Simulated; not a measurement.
LuTe: from pressures at one cell to lattice constants

```
Lu Te
1.0
     0.00000    2.98050    2.98050
     2.98050    0.00000    2.98050
     2.98050    2.98050    0.00000
Lu Te
1 1
Direct
  0.00000 0.00000 0.00000
  0.50000 0.50000 0.50000
```

The conventional cell has a = 5.961 Å, b = 5.961 Å, c = 5.961 Å, α = 90.00°, β = 90.00°, γ = 90.00°. Lu (atom 1) has 6 Te at 2.98 Å as nearest neighbours. Te (atom 2) has 6 Lu at 2.98 Å as nearest neighbours.

The cell is COD entry 1538178, as deposited and not checked against the literature; nothing was relaxed.

Spin–orbit coupling is left out, though it moves levels of the heavy atoms by tenths of an eV or more.

All-electron LAPW, scalar-relativistic.

The runs use a Γ-centred 10×10×10 k mesh, Fermi–Dirac smearing of 0.03 eV, basis error target 0.25 meV/atom, no spin polarisation.

With PBE, a Birch–Murnaghan fit over five volumes gives V0 = 27.64 Å³/atom, B0 = 63.9 GPa and B0′ = 4.59. At the listed cell (26.48 Å³/atom) the functionals give these pressures:

```csv
functional,P (GPa)
PBE,3.04
LDA,-2.64
PBEsol,-0.37
r²SCAN,2.20
```

Q: Taking the stiffness at this cell, B = B0 + B0′P = 77.8 GPa, to hold for all functionals, estimate each one's zero-pressure volume for this shape.

A: Murnaghan's form from the cell, V0 = V (1 − B0′P/B)^(−1/B0′), gives LDA 25.65, PBEsol 26.35, r²SCAN 27.29 Å³/atom, against 27.64 for PBE; in length, LDA -2.5 %, PBEsol -1.6 %, r²SCAN -0.4 % from PBE. Each functional's own stiffness differs, by 20 to 30 % at times, and the shifts of volume are uncertain by as much.

Q: A second PBEsol run at V/V(cell) = 0.96 gives 2.80 GPa. Use both PBEsol points to improve its estimate.

A: The mean modulus over that step is −ΔP/Δln V = 78 GPa. A Murnaghan curve with the same B0′ through both points has B0 = 72 GPa and V0 = 26.34 Å³/atom, which confirms the first estimate of 26.35.

Cost: 9 timed runs behind this (inputs of 2 atoms) took 15 to 40 s of wall time each (median 26 s), on one thread (processor not recorded). The program was a development build.
